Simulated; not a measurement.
Fitting the PBEsol energy curve of TbSe

Symmetry: Fm-3m, No. 225, cubic system. The conventional cell has a = 5.741 Å, b = 5.741 Å, c = 5.741 Å, α = 90.00°, β = 90.00°, γ = 90.00°. Around Tb (site symmetry m-3m) lie 6 Se at 2.87 Å. Se (site symmetry m-3m) has 6 Tb at 2.87 Å as nearest neighbours.

The cell was scaled at fixed shape and fractions and run with an electronic-structure code, all-electron LAPW, scalar-relativistic; PBEsol, k mesh 8 × 8 × 8 on the cell of 2 atoms, fermi-dirac occupations of 0.05 eV, collinear spin, ferromagnetic start, no spin-orbit coupling. Energies are those that the program minimises, any entropy of the smearing included. The magnetic state is the one that the start led to, which needn't be the lowest. Plain semilocal runs treat an open f shell poorly.

```tsv
V (Å³/atom)	energy over the lowest row (meV/atom)
22.2331	19.919
22.7062	?
23.1792	1.834
23.6523	0.000
24.1253	2.293
24.5984	8.295
25.0714	17.605
```

Task: Fit the third-order Birch-Murnaghan form, give V0, B0 and B′, and predict the energy left open.

Result: With y = (V0/V)^(2/3), E = E0 + (9 V0 B0/16) [(y - 1)³ B′ + (y - 1)² (6 - 4y)]. Least squares through the rows shown give V0 = 23.6173 Å³/atom, E0 = -0.014 meV, B0 = 70.42 GPa (1 eV/Å³ = 160.218 GPa) and B′ = 4.54, with a largest miss of 0.003 meV. At V = 22.7062 the form with these constants gives 8.292 meV; the run gave 8.292 meV an atom.

Cost: the PBEsol equation of state behind this (2 atoms in its input) needed 17 min (wall time) on 2 threads of Arm Neoverse V1. The host was shared, and the program was a development build.
